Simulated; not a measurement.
## SiP2O7, one structure, two calculations

Cell: a Materials Project structure (computed, not necessarily an observed phase), atoms as given.

Space group P2_1/c (No. 14); a = 4.3452, b = 7.2353, c = 6.3556 Å, β = 103.69°.

| site | Wyckoff | site symmetry | x | y | z |
| --- | --- | --- | --- | --- | --- |
| Si | 2b | -1 | 0.5000 | 0.0000 | 0.0000 |
| P | 4e | 1 | 0.1125 | 0.1115 | 0.3167 |
| O7 | 4e | 1 | 0.3498 | 0.9894 | 0.2369 |
| O11 | 4e | 1 | 0.2637 | 0.2920 | 0.4085 |
| O15 | 4e | 1 | 0.8097 | 0.1425 | 0.1396 |
| O19 | 2c | -1 | 0.0000 | 0.0000 | 0.5000 |

One atom of each set is listed.

First run. The numbers come from a DFT calculation (PBE, plane waves and PAW, scalar-relativistic, 420 eV cutoff, Γ-centred 5×3×4 k-points, Fermi–Dirac smearing 0.02 eV).

```
site  V_zz (10²¹ V/m²)     η
  Si              3.70  0.24
   P              4.78  0.29
  O7             12.59  0.43
 O11             14.07  0.14
 O15             12.84  0.33
 O19             17.12  0.06
```

Second run. The same atoms and settings, except that the functional is r2SCAN and the cutoff is 500 eV.

(1) Given the first result, estimate the second.

Answers

(1) 

```tsv
site	V_zz	η	change of V_zz
Si	3.70	0.24	0.00
P	4.98	0.28	+0.20
O7	12.74	0.44	+0.15
O11	14.23	0.14	+0.16
O15	13.01	0.33	+0.17
O19	17.40	0.05	+0.28
```

The largest change of V_zz is on O19, from 17.12 to 17.40. In per cent, |V_zz| changes by 0 on Si, +4 on P, +1 to +2 on O (all sites that start above 0.5).

For the second run: At this cell the r2SCAN pressure is -7 GPa, so with r2SCAN the cell would shrink if it were relaxed. The entry's cell may itself be off. The largest force is 0.4 eV/Å, so the atoms aren't at the calculated equilibrium and relaxing them would move these values.

Of two timed runs behind this (inputs of 20 atoms), the shorter took 28 s of wall time and the longer 56 s, on one thread of Arm Neoverse V2. Launch command: `dft run input.yaml --threads 1 --pin off --max-ram 2560MiB --backend cpu --events-out ev --progress --plain --runs-dir out`. The hosts were shared with other jobs. The program was a development build.
